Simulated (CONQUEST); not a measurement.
NbRh:

```
Rh Nb
1.0
     2.81300    0.00000    0.00000
     0.00000    4.51000    0.00000
     0.00000    0.00000    4.80800
Rh Nb
2 2
Direct
  0.50000 0.75000 0.67200
  0.50000 0.25000 0.32800
  0.00000 0.75000 0.18200
  0.00000 0.25000 0.81800
```

* Program: CONQUEST 1.3
* Task: single point
* Functional: PBEsol
* Potentials or basis: PseudoDojo NC PBEsol, DZP, grid cutoff 120 Ha
* k mesh: 9 × 6 × 6
* Occupations: fermi-dirac, width 0.05 eV
* Spin: no spin polarisation

On this cell: pressure 4.3 GPa; largest force 0.660 eV/Å; band gap on the k mesh none (metal or under the smearing width).

The same run follows on a disturbed copy (atoms moved at random, drawn with an rms of 0.05 Å):

```
Rh Nb
1.0
     2.81300    0.00000    0.00000
     0.00000    4.51000    0.00000
     0.00000    0.00000    4.80800
Rh Nb
2 2
Direct
  0.50250 0.75471 0.66578
  0.49646 0.24964 0.32169
  0.98801 0.74980 0.17600
  0.99978 0.25429 0.81381
```

What changes?

The energy (extrapolated to zero smearing) moves by +1.4 meV/atom; pressure 4.4 GPa; largest force 0.708 eV/Å; band gap on the k mesh none (metal or under the smearing width).

Forces in eV/Å, atoms in the order of the input:
```
Rh  -0.126 -0.057  0.694
Rh  -0.025  0.050 -0.596
Nb   0.062  0.035  0.381
Nb   0.080 -0.024 -0.483
```

Stress tensor (GPa, compression positive):
```
 0.78 -0.05 -0.50
-0.05  3.92 -0.12
-0.50 -0.12  8.43
```

Caveats: the basis of atomic orbitals isn't converged, which shifts pressures, moduli and gaps.

Time and hardware: of two timed runs behind this (PBEsol single point), the shorter took 4.3 min of wall time and the longer 5 min, on one thread of AMD EPYC 7R43 (Zen 3). Launch command: `OMP_NUM_THREADS=1 Conquest`. The hosts were shared with other jobs, which can slow a run.
